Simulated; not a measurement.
# MnPd (P4/mmm): notebook

The runs below take MnPd through single point, with PBE, PBEsol.

Everything below comes from runs of the program. Logs are shortened: lines on timing, memory, paths and dates and some standing lists are left out, and cuts for length are marked.

## (1) The structure

Symmetry: P4/mmm, No. 123, tetragonal system. The conventional cell has a = 2.877 Å, b = 2.877 Å, c = 3.585 Å, α = 90.00°, β = 90.00°, γ = 90.00°. Pd (site symmetry 4/mmm) has 8 Mn at 2.71 Å and 4 Pd at 2.88 Å as nearest neighbours. Around Mn (site symmetry 4/mmm) lie 8 Pd at 2.71 Å and 4 Mn at 2.88 Å.

## (2) Single point, PBE, collinear spin, ferromagnetic start

input.yaml reads:

```yaml
crystal:
  lattice:
    - [2.877, 0.0, 0.0]
    - [0.0, 2.877, 0.0]
    - [0.0, 0.0, 3.585]
  atoms:
    - { symbol: Pd, position: [0.5, 0.5, 0.5] }
    - { symbol: Mn, position: [0.0, 0.0, 0.0], spin: 4.0 }
hamiltonian:
  xc: pbe
  pseudopotentials: { kind: paw }
magnetization:
  spin_polarized: true
kpoints:
  mp_grid: { grid: [9, 9, 8] }
scf:
  occupations: { method: gaussian, width: 0.05 }
output:
  forces: true
  stress: true
  eigenvalues: true
```

Potentials or basis: built-in PAW.

Run with:

```
$ dft run input.yaml --threads 2 --pin off --max-ram 5632MiB --backend cpu --events-out ev --progress --plain --runs-dir out
```

Standard output:

```text
Warning: RAYON_NUM_THREADS=2 ignored (pool sized by the plan → 2); use --threads N
Engine: dft, aarch64-unknown-linux-gnu
Pseudopotentials: kind: paw
Pseudopotential: Pd, paw, valence charge 18, recommended cutoff 420 eV (normal), Pd.paw
Pseudopotential: Mn, paw, valence charge 15, recommended cutoff 420 eV (normal), Mn.paw
Functional definition: PBE
  parameter kappa = 0.804
  parameter beta = 0.06672455060314922
  exchange = pbe_x(kappa = kappa, mu = beta*pi^2/3)
  correlation = pbe_c(beta = beta)
Crystal: 2 atoms, lattice volume = 29.674 Å³
Basis set: ecut = 420 eV, 575 PW (Γ), exchange–correlation on 40×40×48 points (8 copies of the dense FFT grid, shifted against one another)
Bands: 23, of which v1, the nominal top of the filled ones, is band 17 counted from 1 (16 counted from 0)
Symmetry: 16 space group operations
Space group: P4/mmm (ITA 123), of the structure as read, at distance tolerance 3.1e-5 Å
Magnetic group: BNS 123.339 (UNI 999), of the structure as read, at distance tolerance 3.1e-5 Å
k-points: 75 of 648
Non-local potential: Pd, projectors of the file, l = 0: 2, l = 1: 2, l = 2: 2, l = 3: 1
Non-local potential: Mn, projectors of the file, l = 0: 3, l = 1: 2, l = 2: 3, l = 3: 1
PAW form: soft (Blöchl's): semilocal exchange-correlation on the pseudo side does not see the compensation charge
PAW one-centre angular grid: Pd, 590 points (default); XC on 64 Gauss nodes
PAW one-centre angular grid: Mn, 590 points (default); XC on 64 Gauss nodes
Initial density: superposition of atomic densities (chi_scale 0.1, normalization cell)
Starting moments: Σ|m| = 4 μB on 1 of 2 sites
Initial wavefunctions: pseudopotential atomic-orbital guess
Functional: x = pbe(κ = 0.804, μ = 0.2195149727645171), c = pbe(β = 0.06672455060314922)
SCF iter   1: F=—  HF=-10873.833650 eV  |F-HF|=—  |Δ(HF+E_count)|=         —  Δρ=1.34e-1 (↑1.00e-1 ↓1.34e-1)  dr2=2.32e1  dr2_m=2.01e-1  M=3.505 μB ∫|m|=3.579 μB  β_m=0.30  ethr=3.10e-3  ⟨swp⟩=5.0  Hψ=13099  notcnv=0
Mixer restart at iter 1: flushing history
preconditioner: auto → none  [metal: Δε(μ)=0.005 eV  Ē_g=8.167 eV  σ=0.050 eV  W_gap=0.05  n_scr=6 (ndim 8)  ℏωp=28.1 eV  f_vac=0.000  D(μ)=3.25/eV (n_scr^D=40)  sad-step TF]
SCF iter   2: F=—  HF=-10872.209051 eV  |F-HF|=—  |Δ(HF+E_count)|=    1.62e0  Δρ=5.23e-2 (↑2.77e-2 ↓5.23e-2)  dr2=2.19e0  dr2_m=1.47e-1  M=4.237 μB ∫|m|=4.286 μB  β_m=0.35  ethr=3.10e-3  ⟨swp⟩=2.7  Hψ=7626  notcnv=0  defer=223
SCF iter   3: F=—  HF=-10871.991306 eV  |F-HF|=—  |Δ(HF+E_count)|=   2.18e-1  Δρ=2.50e-2 (↑2.50e-2 ↓2.11e-2)  dr2=8.60e-2  dr2_m=1.01e-1  M=4.355 μB ∫|m|=4.417 μB  β_m=0.53  ethr=3.10e-3  ⟨swp⟩=2.2  Hψ=5762  notcnv=0  defer=221
SCF iter   4: F=—  HF=-10872.017989 eV  |F-HF|=—  |Δ(HF+E_count)|=         —  Δρ=1.35e-2 (↑1.16e-2 ↓1.35e-2)  dr2=1.35e-1  dr2_m=8.34e-3  M=4.363 μB ∫|m|=4.437 μB  β_m=0.53  ethr=2.60e-4  ⟨swp⟩=2.8  Hψ=7241  notcnv=0  defer=215
Mixer restart at iter 4: flushing history
SCF iter   5: F=—  HF=-10872.034063 eV  |F-HF|=—  |Δ(HF+E_count)|=   1.61e-2  Δρ=2.06e-2 (↑2.06e-2 ↓8.04e-3)  dr2=1.84e-1  dr2_m=2.13e-2  M=4.380 μB ∫|m|=4.472 μB  β_m=0.38  ethr=2.60e-4  ⟨swp⟩=3.0  Hψ=7827  notcnv=0  defer=214
SCF iter   6: F=—  HF=-10871.995128 eV  |F-HF|=—  |Δ(HF+E_count)|=   3.89e-2  Δρ=5.44e-3 (↑5.44e-3 ↓3.94e-3)  dr2=8.45e-4  dr2_m=5.74e-3  M=4.373 μB ∫|m|=4.462 μB  β_m=0.66  ethr=2.60e-4  ⟨swp⟩=2.9  Hψ=6289  notcnv=0  defer=214
SCF iter   7: F=—  HF=-10871.998365 eV  |F-HF|=—  |Δ(HF+E_count)|=   3.24e-3  Δρ=2.44e-3 (↑1.12e-3 ↓2.44e-3)  dr2=3.38e-3  dr2_m=2.80e-4  M=4.369 μB ∫|m|=4.465 μB  β_m=0.60  ethr=2.56e-6  ⟨swp⟩=2.0  Hψ=7039  notcnv=0  defer=214
SCF iter   8: F=—  HF=-10871.997591 eV  |F-HF|=—  |Δ(HF+E_count)|=   7.75e-4  Δρ=1.78e-4 (↑1.78e-4 ↓1.57e-4)  dr2=2.57e-5  dr2_m=1.72e-6  M=4.371 μB ∫|m|=4.470 μB  β_m=0.62  ethr=2.56e-6  ⟨swp⟩=2.0  Hψ=5971  notcnv=0  defer=214
SCF iter   9: F=—  HF=-10871.997575 eV  |F-HF|=—  |Δ(HF+E_count)|=   1.57e-5  Δρ=7.74e-5 (↑7.74e-5 ↓5.63e-5)  dr2=3.29e-6  dr2_m=5.96e-7  M=4.371 μB ∫|m|=4.470 μB  β_m=0.78  ethr=7.78e-8  ⟨swp⟩=2.0  Hψ=4652  notcnv=0  defer=214
SCF iter  10: F=—  HF=-10871.997578 eV  |F-HF|=—  |Δ(HF+E_count)|=   3.20e-6  Δρ=1.39e-5 (↑1.28e-5 ↓1.39e-5)  dr2=1.63e-7  dr2_m=1.84e-8  M=4.371 μB ∫|m|=4.470 μB  β_m=0.89  ethr=9.98e-9  ⟨swp⟩=2.0  Hψ=4728  notcnv=0  defer=214
SCF iter  11: F=—  HF=-10871.997578 eV  |F-HF|=—  |Δ(HF+E_count)|=   3.83e-8  Δρ=3.03e-6 (↑3.03e-6 ↓2.29e-6)  dr2=1.23e-9  dr2_m=1.76e-9  M=4.371 μB ∫|m|=4.470 μB  β_m=0.82  ethr=4.93e-10  ⟨swp⟩=2.0  Hψ=4660  notcnv=0  defer=214
SCF iter  12: F=-10871.997578 eV  HF=-10871.997578 eV  |F-HF|=6.88e-10  |Δ(HF+E_count)|=  4.87e-10  Δρ=1.40e-6 (↑1.40e-6 ↓4.82e-7)  dr2=8.22e-10  dr2_m=1.42e-10  M=4.371 μB ∫|m|=4.470 μB  ethr=3.74e-12  ⟨swp⟩=5.0  Hψ=12447  notcnv=0
SCF 1 converged in 12 iterations: F = -10871.997578 eV  dr2 = 8.22e-10
SCF converged after 12 iterations
Magnetization: 4.3709 μB (18.6855 up, 14.3145 down)
Absolute magnetization: 4.4707 μB (∫|ρ↑−ρ↓|, with the PAW one-centre terms)
Spin contamination: 0.0962 ħ² per cell (⟨S²⟩ above its minimum at these occupations)
Per-site moments (μB) at R_I (Å): [(0.35669196504880785, 1.1184472353411168), (3.908072346221481, 1.1184472353411168)]
Free energy (F): -10871.997578 eV
Harris-Foulkes:  -10871.997578 eV  (|F-HF|=6.88e-10)
Internal energy: -10871.996681 eV  (E = F + TS)
E sigma→0 (E₀):  -10871.997130 eV
Entropy (-TS):   -0.000897 eV (-0.449 meV/atom)
Fermi energy:    17.361888 eV
--- Per-component energies (eV) ---
  E_band       = -390.922106
  E_kinetic    = 814.444146
  E_local      = -3695.252255  (includes V_loc(G=0)·N_el)
  E_nonlocal   = 464.890314
  E_hartree    = 1507.264967
  E_xc         = -281.296672
  E_vxc        = -355.674616  (∫ρ·V_xc dr)
  E_paw        = -5054.159052  (= ΣΔE_a)
  E_vpaw       = -633.860823  (= ΣTr[D̂ρ^β])
  E_aug_tail   = 0.000195  (compensation charges beyond the density's cutoff)
  E_ewald      = -4627.888324
  E_smearing   = -0.000897  (= −TS)
  E_closure    = -0.000000  (closes the sum)
  Σ components = -10871.997578   (vs F -10871.997578, Δ=0.00e0)
--- Forces (eV/Å), atoms counted from 1 ---
  atom   1  Pd     0.00000000     0.00000000     0.00000000
  atom   2  Mn    -0.00000000    -0.00000000     0.00000000
  max |Σ_I F_I| component: 1.60e-29 eV/Å
--- Stress (GPa, compression-positive) ---
        4.709205       0.000000       0.000000
        0.000000       4.709205       0.000000
        0.000000       0.000000      -0.235654
  P = ⅓ Tr σ = 3.0609 GPa (30.609 kbar)
--- Band table (eV; the first three rows and the last of 150) ---
  k-point 0 ↑: bands = ["-67.3250", "-63.7087", "-33.0996", "-32.9855", "-32.9855", "-32.4048", "-32.4006", "-32.4006", "9.4730", "12.0003", "12.2052", "14.1730", "14.1730", "14.9248", "15.1775", "15.9365", "16.5861", "16.8531", "16.8531", "21.2208", "27.7202", "27.7202", "28.1714"]
  k-point 1 ↑: bands = ["-67.3249", "-63.7087", "-33.0963", "-32.9837", "-32.9837", "-32.4106", "-32.4023", "-32.4023", "9.6856", "12.0843", "12.2846", "14.2319", "14.2319", "14.8161", "15.2271", "15.8762", "16.5281", "16.6841", "16.6841", "20.2094", "28.1244", "28.1244", "29.3904"]
  k-point 2 ↑: bands = ["-67.3247", "-63.7088", "-33.0881", "-32.9794", "-32.9794", "-32.4251", "-32.4066", "-32.4066", "10.2962", "12.2863", "12.5095", "14.4085", "14.4085", "14.5208", "15.3698", "15.7129", "16.2588", "16.2588", "16.3652", "18.3003", "29.2453", "29.2453", "31.7433"]
  k-point 74 ↓: bands = ["-66.9785", "-59.4424", "-32.7636", "-32.7632", "-32.7215", "-28.3282", "-28.3278", "-28.2475", "12.9685", "13.4466", "13.5086", "15.8517", "16.2866", "16.3707", "16.8093", "17.4860", "19.6640", "20.3396", "24.4045", "24.4443", "25.7801", "25.7979", "26.8689"]
```

Run time: 3.9 s. Hardware: 2 threads of Arm Neoverse V2, shared host; peak memory 0.37 GiB.

Results:

* Free energy: -10871.9976 eV
* Pressure: 3.1 GPa
* Band gap on the k mesh: none (metal or under the smearing width)
* Net moment: 4.37 μB per cell
* Absolute moment: 4.47 μB per cell
* Site moments: Pd +0.36; Mn +3.91 μB

## (3) Single point, PBEsol, collinear spin, ferromagnetic start

Changes to input.yaml since step 2:

```diff
@@ -9,3 +9,3 @@
 hamiltonian:
-  xc: pbe
+  xc: pbesol
   pseudopotentials: { kind: paw }
@@ -16,3 +16,3 @@
 scf:
-  occupations: { method: gaussian, width: 0.05 }
+  occupations: { method: gaussian, width: 0.02 }
 output:
```

Potentials or basis: built-in PAW.

Run with:

```
$ dft run input.yaml --threads 2 --pin off --max-ram 5632MiB --backend cpu --events-out ev --progress --plain --runs-dir out
```

Wall time 3.8 s (2 threads of Arm Neoverse V2, shared host); peak memory 0.37 GiB.

It converged, with:

```yaml
Free_energy: -10775.5135 eV
Pressure: -4.3 GPa
Band_gap_on_the_k_mesh: none (metal or under the smearing width)
Net_moment: 4.37 μB per cell
Absolute_moment: 4.45 μB per cell
Site_moments: Pd +0.35; Mn +3.89 μB
```

Stress tensor (GPa, compression positive):
```
-2.73  0.00  0.00
 0.00 -2.73  0.00
 0.00  0.00 -7.55
```

Levels at points of the mesh, in eV from the Fermi level:
Spin up:
| k point | band 17 | band 18 | band 19 | band 20 | band 21 | band 22 |
| --- | --- | --- | --- | --- | --- | --- |
| (0.00, 0.00, 0.00) | -0.73 | -0.46 | -0.46 | 3.80 | 10.30 | 10.30 |
| (0.00, 0.00, -0.50) | -1.77 | -1.64 | -1.50 | -1.43 | 15.01 | 15.43 |
Spin down:
```
            k point  band 11  band 12  band 13  band 14  band 15  band 16  band 17  band 18
 (0.00, 0.00, 0.00)    -4.44    -2.26    -2.26    -1.42     0.66     1.55     2.53     2.56
(0.00, 0.00, -0.50)    -4.06    -2.14    -2.14    -1.47    -1.29    -0.04     1.58     1.58
```

Caveat: the PAW data sets come from PBE, with cores solved anew for the run's functional, which leaves a small shift of forces and pressure.
